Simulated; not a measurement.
Input of a run:

Contents of input.yaml:

```yaml
crystal:
  lattice:
    - [2.34185, -1.7113, 0.0]
    - [2.34185, 1.7113, 0.0]
    - [-0.8500274268, 0.0, 5.0578693947]
  atoms:
    - { symbol: Cu, position: [0.5, 0.0, 0.5] }
    - { symbol: Cu, position: [0.0, 0.5, 0.0] }
    - { symbol: O, position: [0.4184, 0.5816, 0.75] }
    - { symbol: O, position: [0.5816, 0.4184, 0.25] }
hamiltonian:
  xc: r2scan
  pseudopotentials: { kind: paw }
kpoints:
  mp_grid: { grid: [10, 10, 5] }
scf:
  occupations: { method: fermi_dirac, width: 0.05 }
output:
  forces: true
  stress: true
  eigenvalues: true
  write_density: true
  write_potential: true
  elf: true
  volumetric_format: npy
relax:
  f_tol: 0.01
  max_steps: 40
  cell: { stress_tol: 0.05 }
```

Potentials or basis: built-in PAW.

The run is started by

```bash
$ dft run input.yaml --threads 2 --pin off --max-ram 5632MiB --backend cpu --events-out ev --progress --plain --runs-dir out
```

**Question.** Predict the space group after relaxing (to 0.05 Å).

**Answer.** P4_2/mmc (No. 131).

**Question.** Predict the relaxed volume.

**Answer.** 10.73 Å³/atom.

**Question.** Predict the band gap on the k mesh.

**Answer.** None (metal or under the smearing width).

**Question.** Estimate the relaxed cell.

**Answer.** a = 2.894 Å, b = 2.894 Å, c = 5.124 Å, α = 90.01°, β = 90.01°, γ = 89.84°.

Final structure:
```
Cu O
1.0
     2.04345   -2.04380    0.15903
     2.04345    2.04380    0.15903
    -0.39825    0.00000    5.10826
Cu O
2 2
Cartesian
  0.8226 -1.0219 2.6336
  1.0217 1.0219 0.0795
  1.7448 -0.0001 3.9902
  1.9439 0.0001 1.4361
```

Caveat: the run has no spin polarisation; semilocal functionals often make such compounds metallic where correlation or magnetic order opens a gap, which also shifts bond lengths; the PAW data sets come from PBE, with cores solved anew for the run's functional, which leaves a small shift of forces and pressure. With open d or f shells a metallic result of r2SCAN can be an artefact of self-interaction; +U or a hybrid may open a gap.

The r2SCAN cell relaxation behind this (4 atoms in its input) needed 2.5 min on 2 threads of Arm Neoverse V2, with a peak memory of 0.57 GiB. The host was shared with other jobs. The program was a development build.
